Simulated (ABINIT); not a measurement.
# SnS2 (Berndtite-2T): single point with PBEsol

Crystal: SnS2 (Berndtite-2T).

```
CELL_PARAMETERS angstrom
3.63900 0.00000 0.00000
-1.81950 3.15147 0.00000
0.00000 0.00000 5.86800
ATOMIC_POSITIONS crystal
Sn 0.00000 0.00000 0.00000
S 0.66667 0.33333 0.75000
S 0.33333 0.66667 0.25000
```

```yaml
Program: ABINIT 10.8.3 (patched build)
Task: single point
Functional: PBEsol
Potentials_or_basis: PseudoDojo NC SR PBEsol v0.4.1 standard
Cutoff: 871 eV
k_mesh: 6 × 6 × 4
Occupations: fermi-dirac, width 0.05 eV
Spin: no spin polarisation
```

```json
{"Pressure": "0.9 GPa", "Largest force": "0.134 eV/Å", "Band gap on the k mesh": "1.35 eV, indirect (least direct gap 1.84 eV)", "Valence electrons inside the program's atomic spheres": "Sn 10.48; S 3.87"}
```

Forces in eV/Å, atoms in the order of the input:
```
Sn   0.000  0.000  0.000
S    0.000  0.000 -0.134
S    0.000  0.000  0.134
```

Levels at points of the mesh, in eV from the valence-band top:
```tsv
k point	band 9	band 10	band 11	band 12	band 13	band 14	band 15	band 16	band 17
(0.00, 0.00, 0.00)	-0.67	-0.67	-0.40	-0.40	0.00	1.84	3.51	5.33	5.33
(0.50, 0.00, 0.00)	-4.49	-2.82	-2.63	-1.10	-0.32	1.62	4.34	5.76	6.03
(0.00, 0.00, 0.50)	-2.00	-0.76	-0.76	-0.25	-0.25	3.04	3.59	5.06	5.06
(0.50, 0.00, 0.50)	-4.96	-2.46	-1.86	-0.78	-0.68	1.40	4.56	5.40	6.23
```

Wall time 45 s on 1 thread of Arm Neoverse V2 (shared host), peak memory 0.1 GiB.

Caveat: spin-orbit coupling is left out, which moves the levels of the heavy elements; this functional lacks dispersion, which binds the layers, so the pressure and a relaxed spacing across them are unreliable. A k mesh can miss the band edges.
